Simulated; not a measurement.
# SnI₄, one structure, two calculations

Cell: a Materials Project structure (computed, not necessarily an observed phase), its atoms then relaxed with PBE in this cell.

```cif
data_SnI4
_symmetry_space_group_name_H-M 'Pa-3'
_symmetry_Int_Tables_number 205
_cell_length_a 12.6159
_cell_length_b 12.6159
_cell_length_c 12.6159
_cell_angle_alpha 90.000
_cell_angle_beta 90.000
_cell_angle_gamma 90.000
loop_
_atom_site_label
_atom_site_type_symbol
_atom_site_symmetry_multiplicity
_atom_site_Wyckoff_symbol
_atom_site_fract_x
_atom_site_fract_y
_atom_site_fract_z
Sn Sn 8 c 0.1317 0.1317 0.1317
I9 I 8 c 0.2553 0.2553 0.2553
I17 I 24 d 0.0145 0.0020 0.2566
```

One atom of each set is listed.

First run. Computed with an electronic-structure code: DFT, PBE, plane waves and PAW, scalar-relativistic, 420 eV cutoff, Γ-centred 3×3×3 k-points, Fermi–Dirac smearing 0.02 eV.

```json
{"site": "Sn", "V_zz (10²¹ V/m²)": "-0.61", "η": "0.00"}
{"site": "I9", "V_zz (10²¹ V/m²)": "87.5", "η": "0.00"}
{"site": "I17", "V_zz (10²¹ V/m²)": "85.4", "η": "0.02"}
```

Second run. The same atoms and settings, except that the functional is r2SCAN and the cutoff is 500 eV.

(1) What does the second run give?

## Answers

(1) 

| site | V_zz | η | change of V_zz |
| --- | --- | --- | --- |
| Sn | -0.60 | 0.00 | +0.01 |
| I9 | 85.6 | 0.00 | -1.94 |
| I17 | 84.0 | 0.01 | -1.42 |

The largest change of V_zz is on I9, from 87.5 to 85.6. In per cent, |V_zz| changes by -3 on Sn, -2 on I (all sites that start above 0.5). Isomer shifts (Sn against SnO₂, from the density at the nucleus and a line fitted to measured compounds for each functional; the lines scatter by about 0.1 mm/s, so smaller changes between functionals mean little): Sn 1.58 → 1.57 mm/s.

Without spin–orbit coupling the gradients at and beside I can be off by some per cent, at some sites by more.
For the second run: With these PAW files V_zz is typically within 2 to 3 % of all-electron values, but misses above 10 % occur on I, Sn.

Time and hardware: of two timed runs behind this (inputs of 40 atoms), the shorter needed 1.9 min of wall time and the longer 2.4 min, on 4 threads of Intel Xeon 6975P-C (Granite Rapids). Launch command: `dft run input.yaml --threads 4 --pin off --max-ram 10240MiB --backend cpu --events-out ev --progress --plain --runs-dir out`. The hosts were shared with other jobs. The program was a development build.
